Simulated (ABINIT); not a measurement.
AgI (Iodargyrite):

```
I Ag
1.0
     4.59000    0.00000    0.00000
    -2.29500    3.97506    0.00000
     0.00000    0.00000    7.52000
I Ag
2 2
Cartesian
  0.0000 2.6500 3.7600
  2.2950 1.3250 0.0000
  0.0000 2.6500 0.9776
  2.2950 1.3250 4.7376
```

```yaml
Program: ABINIT 10.8.3 (patched build)
Task: single point
Functional: PBE
Potentials_or_basis: JTH PAW PBE v2.0
Cutoff: 463 eV
k_mesh: 7 × 7 × 4
Occupations: fermi-dirac, width 0.05 eV
Spin: no spin polarisation
```

On this cell: pressure 2.1 GPa; largest force 0.089 eV/Å; band gap on the k mesh 1.38 eV, direct.

The same run follows on a disturbed copy (atoms moved at random, drawn with an rms of 0.05 Å):

```
I Ag
1.0
     4.59000    0.00000    0.00000
    -2.29500    3.97506    0.00000
     0.00000    0.00000    7.52000
I Ag
2 2
Direct
  0.34713 0.67154 0.49694
  0.66663 0.33351 0.00054
  0.33122 0.66982 0.12828
  0.66650 0.32868 0.62817
```

Problem. What does the disturbed cell give?

Solution. The energy moves by +1.3 meV/atom; pressure 2.1 GPa; largest force 0.214 eV/Å; band gap on the k mesh 1.37 eV, direct.

Forces in eV/Å, atoms in the order of the input:
```
I   -0.103 -0.102  0.159
I   -0.023  0.042 -0.013
Ag   0.029 -0.030 -0.108
Ag   0.097  0.090 -0.037
```

Stress tensor (GPa, compression positive):
```
 1.70 -0.15  0.18
-0.15  2.17  0.08
 0.18  0.08  2.51
```

Caveats: spin-orbit coupling is left out, which moves the levels of the heavy elements.

Of two timed runs behind this (PBE single point; inputs of 4 atoms), the shorter needed 62 s of wall time and the longer 4.4 min, on one thread of Arm Neoverse V1. Launch command: `abinit run.abi > log 2>&1`. The hosts were shared with other jobs, which can slow a run.
